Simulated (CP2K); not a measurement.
SnSeS:

```
CELL_PARAMETERS angstrom
3.76020 0.00000 0.00000
-1.88010 3.25643 0.00000
0.00000 0.00000 6.36403
ATOMIC_POSITIONS crystal
Sn 0.33333 0.66667 0.00765
Se 0.00000 0.00000 0.75771
S 0.66667 0.33333 0.23464
```

The cell comes from a database or a generator and needn't be the stable form of this composition.

Base run:

| Item | Value |
| --- | --- |
| Program | CP2K 2026.2 |
| Functional | TASK |
| Potentials or basis | POTENTIAL_UZH Sn GTH-SCAN-q4, Se GTH-SCAN-q6, S GTH-SCAN-q6; TZVP-MOLOPT-SCAN-GTH basis |
| Density cutoff | 9184 eV |
| k mesh | 8 × 8 × 4 |
| Occupations | fermi-dirac, width 0.0259 eV |
| Spin | no spin polarisation |

Its results: band gap on the k mesh 1.67 eV, indirect (least direct gap 2.21 eV); pressure -1.1 GPa; largest force 0.889 eV/Å.

**Question.** The run is repeated on the same cell with these changes: functional from TASK to SCAN. What comes out?

**Answer.** Band gap on the k mesh 1.41 eV, indirect (least direct gap 1.88 eV); pressure -4.3 GPa; largest force 0.643 eV/Å.

Caveats: spin-orbit coupling is left out, which moves the levels of the heavy elements; the basis of atomic orbitals isn't converged, which shifts pressures, moduli and gaps; the potentials were made for another functional, which shifts forces and pressure (some runs).

Not every run made on this cell is shown here.

Wall times with 3 atoms in the input: TASK band structure, 39 s; SCAN band structure, 1.7 min. They ran on one thread of AMD EPYC 9R45 (Zen 5). Launch command: `OMP_NUM_THREADS=1 cp2k.psmp -i snses_bands.inp -o snses_bands.out`. Each time covers all that its run computed. The hosts were shared, so the times are rough.
